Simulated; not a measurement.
# GeAs: LDA, GGA and meta-GGA on one cell, part 2 of 2

How much do pressure and electronic structure of GeAs hang on the functional? The cell is held and solved under LDA, PBEsol, r²SCAN. Some runs scale the volume too.

Several functionals; a database cell (COD). Earlier steps stand in the parts before.

### 6 PBEsol, LAPW

File input.yaml:

```yaml
crystal:
  lattice:
    - [-1.8575, 1.8575, 2.916]
    - [1.8575, -1.8575, 2.916]
    - [1.8575, 1.8575, -2.916]
  atoms:
    - { symbol: Ge, position: [0.0, 0.0, 0.0] }
    - { symbol: As, position: [0.414, 0.414, 0.0] }
kpoints:
  mp_grid: { grid: [13, 13, 15] }
  band_path:
    path:
      - [0.0, 0.0, 0.0]
      - [0.0, 0.0, 0.5]
      - [0.25, 0.25, 0.25]
      - [0.0, 0.5, 0.0]
      - [0.0, 0.0, 0.0]
      - [0.5, 0.5, -0.5]
      - [0.3514431238, 0.6485568762, -0.3514431238]
      - [-0.3514431238, 0.3514431238, 0.3514431238]
      - [0.0, 0.0, 0.0]
    npoints: 5
scf:
  occupations: { method: fermi_dirac, width: 0.05 }
hamiltonian:
  xc: pbesol
  pseudopotentials: { kind: all_electron, lapw: { basis_error: 0.001 } }
output:
  forces: true
  stress: true
  eigenvalues: true
```

Output (excerpt; [...] marks lines left out):

```text
Warning: crystal.symmetry: narrowed to the stabiliser of the k-point mesh — unitary ops 8 → 2; excluded 6 operations that carry a point of the 13×13×15 mesh (shift [0, 0, 0]) off the mesh (the run samples exactly the mesh kpoints.mp_grid names, as under crystal.symmetry.detect: false, and [...]
LAPW: plane waves up to 9.231 Å⁻¹, error target 1.0e-3 eV per atom; small_component_spin mean_spin; Ge in spheres of 1.213 Å, 22 of its electrons in bands, Dirac shells []; As in spheres of 1.202 Å, 23 of its electrons in bands, Dirac shells []
[...]
Pseudopotentials: kind: all_electron
Pseudopotential: Ge, LAPW, valence charge 22, Koelling and Harmon's equation, gaussian nucleus
Pseudopotential: As, LAPW, valence charge 23, Koelling and Harmon's equation, gaussian nucleus
Functional definition: PBEsol
[...]
Crystal: 2 atoms, lattice volume = 40.244 Å³
Basis set: ecut = 324.65676447733756 eV, 549 PW (Γ), exchange–correlation at level 2
Bands: 27, of which v1, the nominal top of the filled ones, is band 23 counted from 1 (22 counted from 0)
Symmetry: 2 space group operations
k-points: 686 of 2535 (time reversal used)
[...]
SCF iter   1: F=—  HF=-118555.641544 eV  |F-HF|=—  |Δ(HF+E_count)|=         —  Δρ=2.09e-2  dr2=1.59e-1  ethr=3.51e-4  ⟨swp⟩=2.9  Hψ=115398  notcnv=0
[...]
the basis was enlarged: its passes take 58.4 KiB over the memory plan, 1 of 1 planned eigensolver slots
[...]
SCF iter   9: F=-118555.598109 eV  HF=-118555.598109 eV  |F-HF|=1.03e-8  |Δ(HF+E_count)|=   1.41e-7  Δρ=1.30e-5  dr2=7.44e-8  ethr=1.48e-9  ⟨swp⟩=2.0  Hψ=51897  notcnv=0
[...]
NSCF: frozen V_eff on 41 k-points
SCF converged after 9 iterations
Free energy (F): -118555.598109 eV
[...]
E sigma→0 (E₀):  -118555.596059 eV
Entropy (-TS):   -0.004100 eV (-2.050 meV/atom)
Fermi energy:    11.612121 eV
[...]
--- Forces (eV/Å), atoms counted from 1 ---
  atom   1  Ge    -0.00156653    -0.00156653    -0.63569264
  atom   2  As     0.00156650     0.00156650     0.63569510
[...]
--- Stress (GPa, compression-positive) ---
       -2.512854      -0.156819      -0.009890
       -0.156819      -2.512854      -0.009890
       -0.009890      -0.009890       5.020954
  P = ⅓ Tr σ = -0.0016 GPa (-0.016 kbar)
--- Band table (eV; the first three rows and the last of 686) ---
[...]
```

Run time: 4.4 min. Hardware: 1 thread, shared host.

In short: pressure 0.00 GPa; no gap; largest force 0.636 eV/Å.

### 7 PBEsol, PAW

input.yaml: that of step 6 with these lines changed.

```diff
@@ -26,3 +26,3 @@
   xc: pbesol
-  pseudopotentials: { kind: all_electron, lapw: { basis_error: 0.001 } }
+  pseudopotentials: { kind: paw }
 output:
@@ -31 +31,2 @@
   eigenvalues: true
+  efg: { contact_densities: true }
```

Output (excerpt; [...] marks lines left out):

```text
Warning: crystal.symmetry: narrowed to the stabiliser of the k-point mesh — unitary ops 8 → 2; excluded 6 operations that carry a point of the 13×13×15 mesh (shift [0, 0, 0]) off the mesh (the run samples exactly the mesh kpoints.mp_grid names, as under crystal.symmetry.detect: false, and [...]
[... 4 set-up lines as earlier in the session ...]
[...]
Crystal: 2 atoms, lattice volume = 40.244 Å³
Basis set: ecut = 420 eV, 797 PW (Γ), exchange–correlation on 54×54×54 points (8 copies of the dense FFT grid, shifted against one another)
Bands: 19, of which v1, the nominal top of the filled ones, is band 15 counted from 1 (14 counted from 0)
[... 1 set-up line as earlier in the session ...]
k-points: 686 of 2535 (time reversal used)
[...]
E sigma→0 (E₀):  -9066.447849 eV
Entropy (-TS):   -0.004101 eV (-2.051 meV/atom)
Fermi energy:    10.469575 eV
[...]
--- Forces (eV/Å), atoms counted from 1 ---
  atom   1  Ge    -0.00157468    -0.00157468    -0.63696954
  atom   2  As     0.00157472     0.00157472     0.63697464
[...]
--- Stress (GPa, compression-positive) ---
       -2.534367      -0.157018      -0.009878
       -0.157018      -2.534367      -0.009878
       -0.009878      -0.009878       5.013591
  P = ⅓ Tr σ = -0.0184 GPa (-0.184 kbar)
--- PAW observables at the nuclei: V_zz in 10²¹ V/m², potentials from the cell's mean, atoms counted from 1 ---
  atom   1  Ge V_zz =    -6.039999   η = 0.0213   by run symmetry: allowed
            electrostatic potential = -4323.150861 V   contact ρ = 209867.394372 e/Å³
  atom   2  As V_zz =    -6.117821   η = 0.0362   by run symmetry: allowed
            electrostatic potential = -4516.211978 V   contact ρ = 235066.697778 e/Å³
--- Band table (eV; the first three rows and the last of 686) ---
  k-point 0: bands = ["-25.1844", "-25.1812", "-25.1672", "-25.1629", "-25.1624", "-14.1657", "-14.1639", "-14.1594", "-14.1446", "-14.1445", "-3.5745", "7.9462", "9.5442", "9.5451", "9.5742", "14.4970", "14.8114", "14.8119", "16.5091"]
[...]
```

Wall time 42 s (1 thread, shared host).

Result: pressure -0.02 GPa; no gap; largest force 0.637 eV/Å; Vzz Ge1 -6.0, As2 -6.1 (10²¹ V/m²).

### 8 r²SCAN, LAPW

input.yaml: that of step 7 with these lines changed.

```diff
@@ -25,4 +25,4 @@
 hamiltonian:
-  xc: pbesol
-  pseudopotentials: { kind: paw }
+  xc: r2scan
+  pseudopotentials: { kind: all_electron, lapw: { basis_error: 0.001 } }
 output:
@@ -31,2 +31 @@
   eigenvalues: true
-  efg: { contact_densities: true }
```

Output (excerpt; [...] marks lines left out):

```text
Warning: crystal.symmetry: narrowed to the stabiliser of the k-point mesh — unitary ops 8 → 2; excluded 6 operations that carry a point of the 13×13×15 mesh (shift [0, 0, 0]) off the mesh (the run samples exactly the mesh kpoints.mp_grid names, as under crystal.symmetry.detect: false, and [...]
LAPW: plane waves up to 9.228 Å⁻¹, error target 1.0e-3 eV per atom; small_component_spin mean_spin; Ge in spheres of 1.213 Å, 22 of its electrons in bands, Dirac shells []; As in spheres of 1.202 Å, 23 of its electrons in bands, Dirac shells []
[...]
[... 3 set-up lines as earlier in the session ...]
Functional definition: r2SCAN
[...]
Crystal: 2 atoms, lattice volume = 40.244 Å³
Basis set: ecut = 324.4357685780847 eV, 549 PW (Γ), exchange–correlation at level 3
Bands: 27, of which v1, the nominal top of the filled ones, is band 23 counted from 1 (22 counted from 0)
[... 1 set-up line as earlier in the session ...]
k-points: 686 of 2535 (time reversal used)
[...]
SCF iter   1: F=—  HF=-118660.464387 eV  |F-HF|=—  |Δ(HF+E_count)|=         —  Δρ=2.22e-2  dr2=2.00e-1  dr2_τ=4.01e-2  ethr=4.42e-4  ⟨swp⟩=2.7  Hψ=114406  notcnv=0
[...]
the basis was enlarged: its passes take 405.4 KiB over the memory plan, 1 of 1 planned eigensolver slots
[...]
SCF iter   9: F=-118660.543298 eV  HF=-118660.543298 eV  |F-HF|=1.09e-8  |Δ(HF+E_count)|=   1.14e-7  Δρ=1.44e-5  dr2=9.21e-8  dr2_τ=5.42e-8  ethr=1.04e-9  ⟨swp⟩=2.9  Hψ=53141  notcnv=0
[...]
NSCF: frozen V_eff on 41 k-points
SCF converged after 9 iterations
Free energy (F): -118660.543298 eV
[...]
E sigma→0 (E₀):  -118660.541384 eV
Entropy (-TS):   -0.003828 eV (-1.914 meV/atom)
Fermi energy:    11.654495 eV
[...]
--- Forces (eV/Å), atoms counted from 1 ---
  atom   1  Ge    -0.00115036    -0.00115036    -0.50511042
  atom   2  As     0.00115034     0.00115034     0.50510331
[...]
--- Stress (GPa, compression-positive) ---
       -1.355406      -0.165510      -0.015429
       -0.165510      -1.355406      -0.015429
       -0.015429      -0.015429       6.350415
  P = ⅓ Tr σ = 1.2132 GPa (12.132 kbar)
--- Band table (eV; the first three rows and the last of 686) ---
[...]
```

Run time: 5.4 min. Hardware: 1 thread, shared host.

Read from it: pressure 1.21 GPa; no gap; largest force 0.505 eV/Å.

### 9 r²SCAN, PAW

input.yaml: that of step 8 with these lines changed.

```diff
@@ -26,3 +26,3 @@
   xc: r2scan
-  pseudopotentials: { kind: all_electron, lapw: { basis_error: 0.001 } }
+  pseudopotentials: { kind: paw }
 output:
@@ -31 +31,2 @@
   eigenvalues: true
+  efg: { contact_densities: true }
```

Output (excerpt; [...] marks lines left out):

```text
Warning: crystal.symmetry: narrowed to the stabiliser of the k-point mesh — unitary ops 8 → 2; excluded 6 operations that carry a point of the 13×13×15 mesh (shift [0, 0, 0]) off the mesh (the run samples exactly the mesh kpoints.mp_grid names, as under crystal.symmetry.detect: false, and [...]
[... 1 set-up line as earlier in the session ...]
Pseudopotential: Ge, paw, valence charge 14, recommended cutoff 500 eV (meta_gga)
Pseudopotential: As, paw, valence charge 15, recommended cutoff 500 eV (meta_gga)
[... 1 set-up line as earlier in the session ...]
[...]
Crystal: 2 atoms, lattice volume = 40.244 Å³
Basis set: ecut = 500 eV, 1023 PW (Γ), exchange–correlation on 120×120×120 points (64 copies of the dense FFT grid, shifted against one another)
Bands: 19, of which v1, the nominal top of the filled ones, is band 15 counted from 1 (14 counted from 0)
[... 1 set-up line as earlier in the session ...]
k-points: 686 of 2535 (time reversal used)
[...]
E sigma→0 (E₀):  -9167.287679 eV
Entropy (-TS):   -0.003831 eV (-1.916 meV/atom)
Fermi energy:    10.524327 eV
[...]
--- Forces (eV/Å), atoms counted from 1 ---
  atom   1  Ge    -0.00114535    -0.00114535    -0.49840361
  atom   2  As     0.00114529     0.00114529     0.49844273
[...]
--- Stress (GPa, compression-positive) ---
       -1.316314      -0.166328      -0.015332
       -0.166328      -1.316314      -0.015332
       -0.015332      -0.015332       6.299177
  P = ⅓ Tr σ = 1.2222 GPa (12.222 kbar)
--- PAW observables at the nuclei: V_zz in 10²¹ V/m², potentials from the cell's mean, atoms counted from 1 ---
  atom   1  Ge V_zz =    -6.599898   η = 0.0169   by run symmetry: allowed
            electrostatic potential = -4323.784531 V   contact ρ = 210085.501371 e/Å³
  atom   2  As V_zz =    -6.435517   η = 0.0292   by run symmetry: allowed
            electrostatic potential = -4516.853643 V   contact ρ = 235304.046987 e/Å³
--- Band table (eV; the first three rows and the last of 686) ---
  k-point 0: bands = ["-25.9455", "-25.9388", "-25.9274", "-25.9199", "-25.9195", "-14.8782", "-14.8716", "-14.8686", "-14.8501", "-14.8500", "-4.1958", "8.1273", "9.4001", "9.4006", "9.4373", "14.6929", "15.0768", "15.0769", "17.0277"]
[...]
```

Run time: 79 s. Hardware: 1 thread, shared host.

Read from it: pressure 1.22 GPa; no gap; largest force 0.498 eV/Å; Vzz Ge1 -6.6, As2 -6.4 (10²¹ V/m²).

### 10 Functionals side by side

| run | pressure (GPa) | largest force (eV/Å) | Vzz Ge1 (10²¹ V/m²) | Vzz As2 (10²¹ V/m²) | SCF cycles, all passes |
| --- | --- | --- | --- | --- | --- |
| LDA, LAPW | -1.78 | 0.558 | – | – | 9 |
| LDA, PAW | -1.81 | 0.556 | -6.16 | -6.31 | 7 |
| LDA, LAPW, volume × 1.04 | -4.42 | 0.402 | – | – | 9 |
| LDA, PAW, volume × 1.04 | -4.45 | 0.400 | -6.18 | -6.64 | 7 |
| PBEsol, LAPW | 0.00 | 0.636 | – | – | 9 |
| PBEsol, PAW | -0.02 | 0.637 | -6.04 | -6.12 | 7 |
| r²SCAN, LAPW | 1.21 | 0.505 | – | – | 9 |
| r²SCAN, PAW | 1.22 | 0.498 | -6.60 | -6.44 | 7 |

### 11 Outcome

This closing draws on all 2 parts.

| quantity | value |
| --- | --- |
| pressure, LDA (LAPW) | -1.78 GPa |
| pressure, PBEsol (LAPW) | 0.00 GPa |
| pressure, r²SCAN (LAPW) | 1.21 GPa |
| pressure, LDA, LAPW, volume × 1.04 | -4.42 GPa |

What this shows: LAPW pressures run LDA (-1.8 GPa) < PBEsol (0.0 GPa) < r²SCAN (1.2 GPa); a lower pressure means a smaller equilibrium volume. Over the pairs set side by side here (LDA, LDA, PBEsol, r²SCAN), PAW stays within 0.03 GPa of LAPW. The k mesh doesn't keep the crystal's whole symmetry, which leaves small spurious terms.
